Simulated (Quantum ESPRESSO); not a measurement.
# InTe (Fm-3m) in Quantum ESPRESSO: further runs, part 2 of 2

Quantum ESPRESSO 7.5.

## Step 3: Band structure, RPBE

The input, pw.in:

```
&CONTROL
  calculation = 'scf'
  prefix = 'pwscf'
  outdir = './tmp'
  pseudo_dir = './pseudo'
  tprnfor = .true.
  tstress = .true.
  disk_io = 'low'
/
&SYSTEM
  ibrav = 0
  A = 4.35577777
  nat = 2
  ntyp = 2
  ecutwfc = 70
  nbnd = 22
  input_dft = 'rpbe'
  occupations = 'smearing'
  smearing = 'fd'
  degauss = 0.00367493
/
&ELECTRONS
  conv_thr = 4d-10
  electron_maxstep = 120
  mixing_beta = 0.5
/
ATOMIC_SPECIES
Te   127.6000 Te_ONCV_PBE-1.2.upf
In   114.8180 In_ONCV_PBE-1.2.upf
CELL_PARAMETERS alat
   0.0000000000    0.7071067815    0.7071067815
   0.7071067815    0.0000000000    0.7071067815
   0.7071067815    0.7071067815    0.0000000000
ATOMIC_POSITIONS alat
Te     0.7071067815    0.7071067815    0.7071067815
In     0.0000000000    0.0000000000    0.0000000000
K_POINTS automatic
8 8 8 0 0 0
```

The input, bands.in:

```
&CONTROL
  calculation = 'bands'
  prefix = 'pwscf'
  outdir = './tmp'
  pseudo_dir = './pseudo'
  disk_io = 'low'
  verbosity = 'high'
/
&SYSTEM
  ibrav = 0
  A = 4.35577777
  nat = 2
  ntyp = 2
  ecutwfc = 70
  nbnd = 22
  input_dft = 'rpbe'
  occupations = 'smearing'
  smearing = 'fd'
  degauss = 0.00367493
/
&ELECTRONS
  conv_thr = 1d-08
  electron_maxstep = 120
  mixing_beta = 0.5
  diago_full_acc = .true.
  startingwfc = 'random'
/
ATOMIC_SPECIES
Te   127.6000 Te_ONCV_PBE-1.2.upf
In   114.8180 In_ONCV_PBE-1.2.upf
CELL_PARAMETERS alat
   0.0000000000    0.7071067815    0.7071067815
   0.7071067815    0.0000000000    0.7071067815
   0.7071067815    0.7071067815    0.0000000000
ATOMIC_POSITIONS alat
Te     0.7071067815    0.7071067815    0.7071067815
In     0.0000000000    0.0000000000    0.0000000000
K_POINTS crystal
60
 0.0000000000  0.0000000000  0.0000000000 1
 0.0625000000  0.0000000000  0.0625000000 1
 0.1250000000  0.0000000000  0.1250000000 1
 0.1875000000  0.0000000000  0.1875000000 1
 0.2500000000  0.0000000000  0.2500000000 1
 0.3125000000  0.0000000000  0.3125000000 1
 0.3750000000  0.0000000000  0.3750000000 1
 0.4375000000  0.0000000000  0.4375000000 1
 0.5000000000  0.0000000000  0.5000000000 1
 0.5000000000  0.0625000000  0.5625000000 1
 0.5000000000  0.1250000000  0.6250000000 1
 0.5000000000  0.1875000000  0.6875000000 1
 0.5000000000  0.2500000000  0.7500000000 1
 0.4375000000  0.3125000000  0.7500000000 1
 0.3750000000  0.3750000000  0.7500000000 1
 0.3375000000  0.3375000000  0.6750000000 1
 0.3000000000  0.3000000000  0.6000000000 1
 0.2625000000  0.2625000000  0.5250000000 1
 0.2250000000  0.2250000000  0.4500000000 1
 0.1875000000  0.1875000000  0.3750000000 1
 0.1500000000  0.1500000000  0.3000000000 1
 0.1125000000  0.1125000000  0.2250000000 1
 0.0750000000  0.0750000000  0.1500000000 1
 0.0375000000  0.0375000000  0.0750000000 1
 0.0000000000  0.0000000000  0.0000000000 1
 0.0625000000  0.0625000000  0.0625000000 1
 0.1250000000  0.1250000000  0.1250000000 1
 0.1875000000  0.1875000000  0.1875000000 1
 0.2500000000  0.2500000000  0.2500000000 1
 0.3125000000  0.3125000000  0.3125000000 1
 0.3750000000  0.3750000000  0.3750000000 1
 0.4375000000  0.4375000000  0.4375000000 1
 0.5000000000  0.5000000000  0.5000000000 1
 0.5250000000  0.4500000000  0.5250000000 1
 0.5500000000  0.4000000000  0.5500000000 1
 0.5750000000  0.3500000000  0.5750000000 1
 0.6000000000  0.3000000000  0.6000000000 1
 0.6250000000  0.2500000000  0.6250000000 1
 0.5833333333  0.2500000000  0.6666666667 1
 0.5416666667  0.2500000000  0.7083333333 1
 0.5000000000  0.2500000000  0.7500000000 1
 0.5000000000  0.2857142857  0.7142857143 1
 0.5000000000  0.3214285714  0.6785714286 1
 0.5000000000  0.3571428571  0.6428571429 1
 0.5000000000  0.3928571429  0.6071428571 1
 0.5000000000  0.4285714286  0.5714285714 1
 0.5000000000  0.4642857143  0.5357142857 1
 0.5000000000  0.5000000000  0.5000000000 1
 0.4821428571  0.4821428571  0.5357142857 1
 0.4642857143  0.4642857143  0.5714285714 1
 0.4464285714  0.4464285714  0.6071428571 1
 0.4285714286  0.4285714286  0.6428571429 1
 0.4107142857  0.4107142857  0.6785714286 1
 0.3928571429  0.3928571429  0.7142857143 1
 0.3750000000  0.3750000000  0.7500000000 1
 0.6250000000  0.2500000000  0.6250000000 1
 0.5937500000  0.1875000000  0.5937500000 1
 0.5625000000  0.1250000000  0.5625000000 1
 0.5312500000  0.0625000000  0.5312500000 1
 0.5000000000  0.0000000000  0.5000000000 1
```

Potentials or basis: SG15 PBE 1.2.

The run is started by

```bash
OMP_NUM_THREADS=1 pw.x -in pw.in > pw.out
OMP_NUM_THREADS=1 pw.x -in bands.in > bands.out
```

pw.out:

```text
This program is part of the open-source Quantum ESPRESSO suite
     for quantum simulation of materials; please cite
         "P. Giannozzi et al., J. Phys.:Condens. Matter 21 395502 (2009);
         "P. Giannozzi et al., J. Phys.:Condens. Matter 29 465901 (2017);
         "P. Giannozzi et al., J. Chem. Phys. 152 154105 (2020);
     in publications or presentations arising from this work. More details at

     IMPORTANT: XC functional enforced from input :
     Exchange-correlation= RPBE
                           (   1   4  44   4   0   0   0)
     Any further DFT definition will be discarded
     Please, verify this is what you really want

     Message from routine setup:
     using ibrav=0 with symmetry is DISCOURAGED, use correct ibrav instead

     G-vector sticks info
     --------------------
     sticks:   dense  smooth     PW     G-vecs:    dense   smooth      PW
     Sum        1285    1285    379                30923    30923    4957

     Using Slab Decomposition

     bravais-lattice index     =            0
     lattice parameter (alat)  =       8.2312  a.u.
     unit-cell volume          =     394.3472 (a.u.)^3
     number of atoms/cell      =            2
     number of atomic types    =            2
     number of electrons       =        29.00
     number of Kohn-Sham states=           22
     kinetic-energy cutoff     =      70.0000  Ry
     charge density cutoff     =     280.0000  Ry
     scf convergence threshold =      4.0E-10
     mixing beta               =       0.5000
     number of iterations used =            8  plain     mixing
     Exchange-correlation= RPBE
                           (   1   4  44   4   0   0   0)

     celldm(1)=   8.231227  celldm(2)=   0.000000  celldm(3)=   0.000000
     celldm(4)=   0.000000  celldm(5)=   0.000000  celldm(6)=   0.000000

     crystal axes: (cart. coord. in units of alat)
               a(1) = (   0.000000   0.707107   0.707107 )
               a(2) = (   0.707107   0.000000   0.707107 )
               a(3) = (   0.707107   0.707107   0.000000 )

     reciprocal axes: (cart. coord. in units 2 pi/alat)
               b(1) = ( -0.707107  0.707107  0.707107 )
               b(2) = (  0.707107 -0.707107  0.707107 )
               b(3) = (  0.707107  0.707107 -0.707107 )

     PseudoPot. # 1 for Te read from file:
     Te_ONCV_PBE-1.2.upf
     Pseudo is Norm-conserving, Zval = 16.0
     Generated using ONCVPSP code by D. R. Hamann
     Using radial grid of  602 points,  6 beta functions with:
                l(1) =   0
                l(2) =   0
                l(3) =   1
                l(4) =   1
                l(5) =   2
                l(6) =   2

     PseudoPot. # 2 for In read from file:
     In_ONCV_PBE-1.2.upf
     Pseudo is Norm-conserving, Zval = 13.0
     Generated using ONCVPSP code by D. R. Hamann
     Using radial grid of  602 points,  6 beta functions with:
                l(1) =   0
                l(2) =   0
                l(3) =   1
                l(4) =   1
                l(5) =   2
                l(6) =   2

     atomic species   valence    mass     pseudopotential
     Te               16.00   127.60000     Te( 1.00)
     In               13.00   114.81800     In( 1.00)

     48 Sym. Ops., with inversion, found

   Cartesian axes

     site n.     atom                  positions (alat units)
         1        Te     tau(   1) = (   0.7071068   0.7071068   0.7071068  )
         2        In     tau(   2) = (   0.0000000   0.0000000   0.0000000  )

     number of k points=    29  Fermi-Dirac smearing, width (Ry)=  0.0037
                       cart. coord. in units 2pi/alat
        k(    1) = (   0.0000000   0.0000000   0.0000000), wk =   0.0039062
        k(    2) = (   0.0883883   0.0883883  -0.0883883), wk =   0.0312500
        k(    3) = (   0.1767767   0.1767767  -0.1767767), wk =   0.0312500
        k(    4) = (   0.2651650   0.2651650  -0.2651650), wk =   0.0312500
        k(    5) = (  -0.3535534  -0.3535534   0.3535534), wk =   0.0156250
        k(    6) = (   0.1767767   0.0000000   0.0000000), wk =   0.0234375
[... 21 lines left out ...]
        k(   28) = (  -0.7071068   0.1767767   0.0000000), wk =   0.0468750
        k(   29) = (  -0.7071068   0.3535534   0.0000000), wk =   0.0234375

     Dense  grid:    30923 G-vectors     FFT dimensions: (  45,  45,  45)

     Initial potential from superposition of free atoms

     starting charge      28.8566, renormalised to      29.0000
     Starting wfcs are random

     Self-consistent Calculation

     iteration #  1     ecut=    70.00 Ry     beta= 0.50
     Davidson diagonalization with overlap
     ethr =  1.00E-02,  avg # of iterations =  9.1

     Threshold (ethr) on eigenvalues was too large:
     Diagonalizing with lowered threshold

     Davidson diagonalization with overlap
     ethr =  1.05E-04,  avg # of iterations =  5.1

     total energy              =    -279.53163739 Ry
     estimated scf accuracy    <       0.02102516 Ry
[... 43 lines left out ...]
     iteration #  8     ecut=    70.00 Ry     beta= 0.50
     Davidson diagonalization with overlap
     ethr =  1.56E-11,  avg # of iterations =  2.1

     End of self-consistent calculation

          k = 0.0000 0.0000 0.0000 (  3839 PWs)   bands (ev):

   -26.0658 -26.0658 -26.0643 -26.0643 -26.0643  -3.7713  -3.7713  -3.7510
    -3.7510  -3.7510  -1.4975   8.9619   9.4906   9.4906   9.4906  16.5573
    16.5573  16.5573  16.6798  16.6798  16.6798  18.5346
[... 165 lines left out ...]
   -26.0660 -26.0652 -26.0637 -26.0637 -26.0626  -3.9019  -3.7800  -3.7412
    -3.7412  -3.7104   0.2585   5.6587   6.6896   6.6896  11.4579  13.7610
    16.4835  16.4835  19.3719  19.3719  23.0751  23.3778

     the Fermi energy is    11.2480 ev

!    total energy              =    -279.53589587 Ry
     estimated scf accuracy    <          3.4E-10 Ry
     smearing contrib. (-TS)   =      -0.00081831 Ry
     internal energy E=F+TS    =    -279.53507756 Ry

     The total energy is F=E-TS. E is the sum of the following terms:
     one-electron contribution =    -105.38034872 Ry
     hartree contribution      =      64.87395383 Ry
     xc contribution           =     -32.69293016 Ry
     ewald contribution        =    -206.33575251 Ry

     convergence has been achieved in   8 iterations

     Forces acting on atoms (cartesian axes, Ry/au):

     atom    1 type  1   force =    -0.00000000    0.00000000   -0.00000000
     atom    2 type  2   force =     0.00000000    0.00000000    0.00000000

     Total force =     0.000000     Total SCF correction =     0.000000

     Computing stress (Cartesian axis) and pressure

          total   stress  (Ry/bohr**3)                   (kbar)     P=       48.92
   0.00033258   0.00000000   0.00000000           48.92        0.00        0.00
   0.00000000   0.00033258   0.00000000            0.00       48.92        0.00
   0.00000000   0.00000000   0.00033258            0.00        0.00       48.92

=------------------------------------------------------------------------------=
   JOB DONE.
=------------------------------------------------------------------------------=
```

Results:

* Free energy: -3803.2796 eV
* Pressure: 4.9 GPa
* Band gap on the k mesh: none (metal or under the smearing width)

Levels at the corners of the path, in eV from the Fermi level:
```
point  band 12  band 13  band 14  band 15  band 16  band 17  band 18  band 19
    Γ    -2.29    -1.76    -1.76    -1.76     5.31     5.31     5.31     5.43
    X    -5.37    -4.08    -3.40    -3.40     2.67     6.88     6.88     8.04
    W    -5.59    -4.56    -4.56     0.21     2.51     5.24     5.24     8.12
    K    -5.83    -4.94    -2.87    -1.53     3.94     4.68     5.77     6.72
    Γ    -2.29    -1.76    -1.76    -1.76     5.31     5.31     5.31     5.43
    L    -7.09    -1.52    -1.52     1.06     1.87     1.87     2.05     8.69
    U    -5.83    -4.94    -2.87    -1.53     3.94     4.68     5.77     6.72
    W    -5.59    -4.56    -4.56     0.21     2.51     5.24     5.24     8.12
    L    -7.09    -1.52    -1.52     1.06     1.87     1.87     2.05     8.69
    K    -5.83    -4.94    -2.87    -1.53     3.94     4.68     5.77     6.72
    U    -5.83    -4.94    -2.87    -1.53     3.94     4.68     5.77     6.72
    X    -5.37    -4.08    -3.40    -3.40     2.67     6.88     6.88     8.04
```

Caveat: the potentials were made for another functional, which shifts forces and pressure; spin-orbit coupling is left out, which moves the levels of the heavy elements.
